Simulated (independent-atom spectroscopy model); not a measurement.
# Yb₂CdSe₄: calculated X-ray and electron spectroscopy data

Density 6.714 g/cm³ (from a cell in the Crystallography Open Database); formula mass 774 g/mol; mass fractions Yb 44.7 %, Cd 14.5 %, Se 40.8 %.

**Electron-excited X-ray lines.** Calculated thin-foil intensities (RBEB ionisation, xraylib yields and rates) for an ideal detector. Only a fixed set of main lines is modelled (Kα, Kβ; from Sc Lℓ, Lη, Lα, Lβ1-4,6,15, Lγ1-3; from Gd Mα and Mβ, which are rough), and Siegbahn partners within 80 eV are merged at their weighted mean. Lines under 0.5 % are left out.

Conditions: 200 keV beam, spectrum up to 10 keV.

```
energy (keV)  assignment  relative intensity
       1.204       Se Lℓ                 4.5
       1.245       Se Lη                 1.7
       1.379    Se Lα1,2               100.0
       1.419      Se Lβ1                42.8
       1.490    Se Lβ3,4                 5.9
       1.522    Yb Mα1,2                82.5
       1.570       Yb Mβ                21.3
       2.767       Cd Lℓ                0.94
       3.133    Cd Lα1,2                25.3
       3.317      Cd Lβ1                 9.8
       3.389    Cd Lβ3,4                 2.5
       3.528   Cd Lβ2,15                 2.5
       3.718      Cd Lγ1                 1.0
       6.545       Yb Lℓ                 2.2
       7.411    Yb Lα1,2                49.4
       7.580       Yb Lη                0.56
       8.313      Yb Lβ4                 4.0
       8.402      Yb Lβ1                20.7
       8.456      Yb Lβ6                0.52
       8.537      Yb Lβ3                 5.4
       8.757   Yb Lβ2,15                 8.4
       9.780      Yb Lγ1                 3.7
```

**Photon attenuation.** Computed as the mass-weighted sum of elemental attenuation coefficients from the Elam tables.

| hν (keV) | μ/ρ (cm²/g) | half-value layer (mm) | photo (%) | coherent (%) | incoherent (%) |
| --- | --- | --- | --- | --- | --- |
| 3.9 | 798.6 | 0.00129 | 99.3 | 0.7 | 0.0 |
| 7.31 | 164.7 | 0.00627 | 97.6 | 2.4 | 0.0 |
| 17.48 | 67.94 | 0.0152 | 97.6 | 2.3 | 0.1 |
| 20 | 47.60 | 0.0217 | 97.1 | 2.7 | 0.2 |
| 30 | 20.62 | 0.0501 | 95.8 | 3.7 | 0.5 |
| 40 | 9.551 | 0.108 | 93.7 | 5.2 | 1.1 |
| 59.54 | 3.296 | 0.313 | 88.6 | 8.0 | 3.4 |
| 257 | 0.2578 | 4.00 | 57.0 | 7.7 | 35.3 |
| 356 | 0.1540 | 6.70 | 40.0 | 7.0 | 53.0 |
| 661.7 | 0.08068 | 12.8 | 16.7 | 4.0 | 79.3 |

**X-ray fluorescence.** Calculated with the Sherman equation for a thick sample under monochromatic light: primary fluorescence only, ideal detector. Only a fixed set of main lines is modelled (Kα, Kβ; from Sc Lℓ, Lη, Lα, Lβ1-4,6,15, Lγ1-3; from Gd Mα and Mβ, which are rough), and Siegbahn partners within 80 eV are merged at their weighted mean. Lines under 1 keV or 0.3 % are left out.

Conditions: 8.048 keV photons, incidence 60°, take-off 40° from the surface.

| energy (keV) | assignment | relative intensity | depth (μm) |
| --- | --- | --- | --- |
| 1.204 | Se Lℓ | 0.79 | 0.41 |
| 1.245 | Se Lη | 0.36 | 0.44 |
| 1.379 | Se Lα1,2 | 23.6 | 0.54 |
| 1.419 | Se Lβ1 | 11.8 | 0.58 |
| 1.490 | Se Lβ3,4 | 1.6 | 0.29 |
| 1.522 | Yb Mα1,2 | 21.8 | 0.30 |
| 1.570 | Yb Mβ | 4.8 | 0.24 |
| 2.767 | Cd Lℓ | 2.8 | 0.59 |
| 2.957 | Cd Lη | 1.1 | 0.68 |
| 3.133 | Cd Lα1,2 | 100.0 | 0.78 |
| 3.317 | Cd Lβ1 | 50.2 | 0.89 |
| 3.389 | Cd Lβ3,4 | 15.3 | 0.93 |
| 3.430 | Cd Lβ6 | 0.89 | 0.96 |
| 3.528 | Cd Lβ2,15 | 13.2 | 1.0 |
| 3.718 | Cd Lγ1 | 6.0 | 1.0 |
| 3.951 | Cd Lγ2,3 | 3.4 | 1.1 |

The depth is the 1/e sampling depth of each line in this geometry.
